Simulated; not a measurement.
# Field gradients of HPbBrO from run to run

Cell of run 1: a COD entry, atoms as given.

```cif
data_HPbBrO
_symmetry_space_group_name_H-M 'Pnma'
_symmetry_Int_Tables_number 62
_cell_length_a 7.3905
_cell_length_b 4.0880
_cell_length_c 10.0209
_cell_angle_alpha 90.000
_cell_angle_beta 90.000
_cell_angle_gamma 90.000
loop_
_atom_site_label
_atom_site_type_symbol
_atom_site_symmetry_multiplicity
_atom_site_Wyckoff_symbol
_atom_site_fract_x
_atom_site_fract_y
_atom_site_fract_z
H H 4 c 0.2985 0.2500 0.3863
Pb Pb 4 c 0.1941 0.2500 0.0832
Br Br 4 c 0.0536 0.7500 0.3200
O O 4 c 0.3790 0.2500 0.4617
```

One atom of each set is listed.

Relaxed positions (PBE, cell held):

H (0.2940, 0.2500, 0.3845)
Pb (0.1973, 0.2500, 0.0861)
Br (0.0541, 0.7500, 0.3212)
O (0.3763, 0.2500, 0.4606)

All runs are DFT with the program (plane waves and PAW, scalar-relativistic unless spin–orbit coupling is named, Γ-centred meshes, Fermi–Dirac smearing where given) in this cell.

Run 1: PBE, atoms as given; 420 eV, 3×6×3 k-points, smearing 0.02 eV.
Run 2: PBE, atoms relaxed; 420 eV, 3×6×3 k-points, smearing 0.02 eV.
Run 3: r2SCAN, at the relaxed atoms; 500 eV, 3×6×3 k-points, smearing 0.02 eV.
Run 4: PBE with spin–orbit coupling, at the relaxed atoms; 420 eV, 3×6×3 k-points, smearing 0.02 eV.

| run | Pb V_zz (η) | Br V_zz (η) | O V_zz (η) |
| --- | --- | --- | --- |
| 1 | 15.23 (0.75) | 4.16 (0.28) | 9.84 (0.04) |
| 2 | ? | ? | ? |
| 3 | 14.40 (0.68) | 4.24 (0.39) | 10.62 (0.05) |
| 4 | 13.25 (0.65) | 4.27 (0.38) | 9.77 (0.05) |

V_zz in 10²¹ V/m²; 3 of the 4 sets of like atoms are followed.

(1) Estimate the row of run 2.

## Answers

(1) Pb: 13.58 (0.59); Br: 4.03 (0.43); O: 10.05 (0.05). It lies nearest to run 4, from whose tensors on these sites it differs by 0.45 at most (largest principal value of the difference, on Pb). Taken one at a time, the positions of the atoms (as given or relaxed) move the tensors on these sites by up to 3.24 (largest principal value of the change, on Pb), the functional (r2SCAN with its higher cutoff) by 1.30 (Pb), spin–orbit coupling by 0.45 (Pb).

In runs 1, 3 the atoms aren't at the calculated equilibrium (largest force 0.71, 0.43 eV/Å).

Timing: 4 timed runs behind this (inputs of 16 atoms) took 16 s to 2.6 min of wall time each, on one thread of Intel Xeon Platinum 8559C (Emerald Rapids). Launch command: `dft run input.yaml --threads 1 --pin off --max-ram 3072MiB --backend cpu --events-out ev --progress --plain --runs-dir out`. The hosts were shared with other jobs. The program was a development build.
